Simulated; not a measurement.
## Hf3N2 at several levels of theory

Method: plane-wave DFT with PAW. The atoms stay where they are, in a cell that isn't relaxed at these levels; pressure is positive in compression. Spin–orbit coupling is left out, which matters for the gaps of heavy elements.

```
Hf N
1.0
     1.59943    0.92343    7.75484
    -1.59943    0.92343    7.75484
     0.00000   -1.84686    7.75484
Hf N
3 2
Direct
  0.77942 0.77942 0.77942
  0.22058 0.22058 0.22058
  0.00000 0.00000 0.00000
  0.61192 0.61192 0.61192
  0.38808 0.38808 0.38808
```

```json
{
  "occupation rule": "Gaussian smearing, 0.1 eV",
  "spin treatment": "unpolarised"
}
```

```tsv
functional	mesh	cutoff (eV)	gap on mesh (eV)	P (GPa)	largest force (eV/Å)
PBEsol	12×12×12	420	metal	-2.2	0.234
LDA	12×12×12	420	metal	-7.7	0.371
```

What do the runs give for PBE, r2SCAN?

They give:

```csv
functional,mesh,cutoff (eV),gap on mesh (eV),P (GPa),largest force (eV/Å)
PBE,12×12×12,420,metal,5.0,0.182
r2SCAN,12×12×12,500,metal,2.0,0.131
```

Cost: 4 runs of about 4.3 core-minutes in all, on Arm Neoverse V1 (shared hosts).